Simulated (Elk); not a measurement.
Where the states of GdCd lie

```
Gd Cd
1.0
     3.75959    0.00000    0.00000
     0.00000    3.75959    0.00000
     0.00000    0.00000    3.75959
Gd Cd
1 1
Direct
  0.50000 0.50000 0.50000
  0.00000 0.00000 0.00000
```

Structure from Materials Project entry mp-1031 (possibly hypothetical), not relaxed further.

Where the f shell is localised, expect the real compound to differ from this run without U.

Runs of this kind can end on a higher state of the open shell or of the magnetic order, so this needn't be the ground state of the method.

No spin–orbit coupling, which matters for the heavy atoms here.

These are results of DFT, PBE, all-electron APW+lo, Dirac cores, scalar-relativistic bands in Elk 11.2.3 with local patches, not measurements.

Settings: a Γ-centred 9×9×9 k mesh, Fermi–Dirac smearing of 0.0544 eV, R·Kmax = 8 on the mean sphere radius, lmax = 10, spin-polarised from start moments Gd1 down, ending with a cell moment of -7.48 μB; no run of a second program bears this one out, and levels, gaps and moments can depend on Elk's basis and start.

Which of the resolved shells contributes most within 0.3 eV of the Fermi level?

Gd f, with 76 % of all states there; Gd d follows with 7 %.

Where is the centre of the filled Gd f states between -15 eV and the top of the filled states?

-4.59 eV from the Fermi level.

Tabulate the density of states.

States per eV and cell, averaged over 0.6 eV, from -9.0 to 6.4 eV, with energies (bin centres) from the Fermi level; empty bins are left out. The partial columns, the largest 3 alone, are parts inside the muffin-tin spheres by angular momentum, or the part between the spheres (interstitial), summed over atoms of an element and both spins.
```
E (eV)  spin-up  spin-down   Gd f  Cd d  interstitial
  -8.8     3.83       4.14   0.01  7.53          0.39
  -8.2     4.81       4.51   0.01  8.87          0.40
  -6.5     0.01       0.06   0.00  0.00          0.04
  -5.9     0.07       0.12   0.00  0.00          0.11
  -5.3     0.13       0.25   0.06  0.00          0.18
  -4.8     0.20      11.71  11.34  0.02          0.34
  -4.2     0.32       1.02   0.57  0.01          0.39
  -3.6     0.62       0.51   0.02  0.02          0.53
  -3.0     0.29       0.18   0.01  0.01          0.22
  -2.4     0.11       0.20   0.00  0.00          0.16
  -1.9     0.17       0.40   0.01  0.01          0.32
  -1.3     0.46       0.87   0.02  0.02          0.72
  -0.7     0.95       0.62   0.10  0.03          0.80
  -0.1     1.98       1.20   1.40  0.04          0.91
   0.5    10.80       0.46   9.98  0.03          0.68
   1.0     1.11       1.06   0.27  0.04          0.85
   1.6     0.48       1.05   0.03  0.03          0.61
   2.2     1.31       0.88   0.08  0.05          0.85
   2.8     1.00       1.19   0.05  0.07          0.78
   3.3     0.72       0.61   0.02  0.04          0.45
   3.9     1.09       0.42   0.02  0.06          0.51
   4.5     0.60       0.64   0.02  0.03          0.36
   5.1     0.49       0.87   0.02  0.02          0.37
   5.7     0.50       0.75   0.02  0.02          0.35
   6.2     0.91       0.66   0.03  0.03          0.42
```

The Elk run behind this (2 atoms in its input) needed 2.8 min (wall time) on one thread (processor not recorded).
